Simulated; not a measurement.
# In on a Ga site in Ga2O3

Computed with a plane-wave PAW code (scalar-relativistic, PAW set soft_2): PBE, no spin polarisation, 420 eV cutoff, k-mesh 2×2×2 shifted by half a step.

The relaxed host crystal (Kohn–Sham gap 2.01 eV):

```cif
data_structure
_symmetry_space_group_name_H-M 'P 1'
_symmetry_Int_Tables_number 1
_cell_length_a 6.4151
_cell_length_b 6.4151
_cell_length_c 5.8776
_cell_angle_alpha 103.293
_cell_angle_beta 103.293
_cell_angle_gamma 27.810
_cell_volume 109.64
loop_
_atom_site_label
_atom_site_type_symbol
_atom_site_fract_x
_atom_site_fract_y
_atom_site_fract_z
_atom_site_occupancy
Ga1 Ga 0.34150 0.34150 0.68582 1
Ga2 Ga 0.65850 0.65850 0.31418 1
Ga3 Ga 0.91007 0.91007 0.20527 1
Ga4 Ga 0.08993 0.08993 0.79473 1
O1 O 0.50397 0.50397 0.74331 1
O2 O 0.49603 0.49603 0.25669 1
O3 O 0.82630 0.82630 0.43566 1
O4 O 0.17370 0.17370 0.56434 1
O5 O 0.16351 0.16351 0.10920 1
O6 O 0.83649 0.83649 0.89080 1
```

Supercell of 40 atoms, rows of the matrix [[0,-1,-1],[-2,1,0],[-2,2,-1]] times the cell vectors; In on a Ga site at (0.341, 0.341, 0.686) in fractions of the cell above. Atoms are relaxed at the host's cell.

Distances from the In atom (Å), by shell of the perfect crystal:

```
shell  perfect crystal    relaxed, charge 0
  3 O             1.97  2.11 (2.10 to 2.12)
  1 O             2.04                 2.19
  2 O             2.11                 2.22
 2 Ga             3.08                 3.12
```

```csv
charge,gap of the cell on the mesh (eV),carriers
0,2.99,none in the bands
```

On this mesh the host's own supercell has a gap of 2.96 eV.

Formation energy of the neutral defect: 0.94 eV, taking atoms from and to the elements' standard states (no corrections for gases), so it belongs to those chemical potentials alone.

Relaxed cell at charge 0:

```
Ga2O3 In_Ga charge 0
1.0
    -4.8291   -1.5416   -5.7152
    -6.2271    4.6249   -0.0062
     1.3980    6.1665   -5.7089
In Ga O
1 15 24
Direct
  0.6474 0.6665 0.6618
  0.9053 0.4138 0.4099
  0.1523 0.1642 0.1642
  0.3972 0.9176 0.9180
  0.6002 0.0847 0.0867
  0.8490 0.8355 0.8391
  0.1036 0.5838 0.5864
  0.3497 0.3322 0.3366
  0.4645 0.7137 0.3253
  0.7157 0.4642 0.0820
  0.9672 0.2140 0.8309
  0.2088 0.9688 0.5805
  0.7883 0.0387 0.4177
  0.0350 0.7841 0.1712
  0.2766 0.5307 0.9256
  0.5324 0.2765 0.6709
  0.4869 0.4803 0.7620
  0.7484 0.2447 0.5060
  0.0036 0.9905 0.2560
  0.2483 0.7407 0.0054
  0.7492 0.2615 0.9914
  0.9965 0.0094 0.7455
  0.2582 0.7555 0.4973
  0.4977 0.5064 0.2419
  0.4105 0.9360 0.1521
  0.6592 0.6900 0.9123
  0.9249 0.4264 0.6470
  0.1612 0.1841 0.4005
  0.8507 0.8215 0.5954
  0.0902 0.5650 0.3474
  0.3377 0.3123 0.1017
  0.5882 0.0625 0.8504
  0.0669 0.5983 0.8205
  0.3228 0.3497 0.5652
  0.5751 0.0986 0.3183
  0.8238 0.8537 0.0682
  0.1771 0.1527 0.9335
  0.4129 0.9228 0.6843
  0.6864 0.6503 0.4108
  0.9303 0.3980 0.1799
```

Caveats: semilocal functionals make gaps too small, which shifts levels too; small supercell, so energies and levels can be off by tenths of an eV; only one start was made, so other minima are possible.

Cost: 4 of the runs behind this (inputs of 10 to 40 atoms) took 9.2 to 87 s of wall time each, on 8 threads of Arm Neoverse V1. Among them: PBE single point (40 atoms), 9.2 s; PBE cell relaxation (10 atoms), 39 s; PBE relaxation (40 atoms), 87 s. Launch command: `dft run input.yaml --threads 8 --pin off --max-ram 16384MiB --backend cpu --events-out ev --progress --plain --runs-dir out`. This isn't a like-for-like benchmark. The machines were shared, so the times are rough. The program was a development build.
